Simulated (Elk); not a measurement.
Runs of Elk 11.2.3 (patched build) on BiTe. Symmetry: Fm-3m, No. 225, cubic system. Conventional cell: a = 6.470 Å, b = 6.470 Å, c = 6.470 Å, α = 90.00°, β = 90.00°, γ = 90.00°. Around Bi (site symmetry m-3m) lie 6 Te at 3.23 Å. Te (site symmetry m-3m) has 6 Bi at 3.23 Å as nearest neighbours. 

```tsv
task	level	potentials or basis	muffin-tin radii	gmaxvr	lmaxapw	nxlo	lorbcnd	rgkmax	gap on the mesh (eV)	V0 of scaled cells (Å³/atom)	B0 (GPa)
equation of state	PBE	APW+lo converged	Te 2.6, Bi 2.8 bohr	20	10	2	yes	10	-	34.54	(a)
equation of state	LDA	APW+lo converged	Bi 2.8, Te 2.6 bohr	20	10	2	yes	10	-	32.14	56
single point	PBE	APW+lo converged	Te 2.6, Bi 2.8 bohr	20	10	2	yes	10	none	-	-
single point	PBE	APW+lo with extra local orbitals	Bi 2.8, Te 2.6 bohr	16	10	2	yes	8	none	-	-
single point	PBE	APW+lo	Bi 2.8, Te 2.6 bohr	14	9	-	-	8	none	-	-
```

Alike in all rows: no spin polarisation; cell as given; k mesh 7 × 7 × 7; smearing fermi-dirac 0.05 eV.

Fill in the values left out.

(a) 47.

Caveats: spin-orbit coupling is left out, which moves the levels of the heavy elements.

A k mesh can miss the band edges, and the runs leave out spin-orbit coupling on Bi, Te.

A gap of «none» marks a metal or a gap under the smearing width.

Not every run made on this cell is shown here.

Wall time of the runs with 2 atoms in the input: PBE single point (4 runs), 6.3 s to 2.9 min each on 4 threads; LDA equation of state, 4.2 min on 2 threads. They ran on various AMD EPYC and Arm Neoverse processors. Launch command of the longest: `OMP_NUM_THREADS=2 elk`. Each time covers all that its run computed. The hosts were shared, so the times are rough.
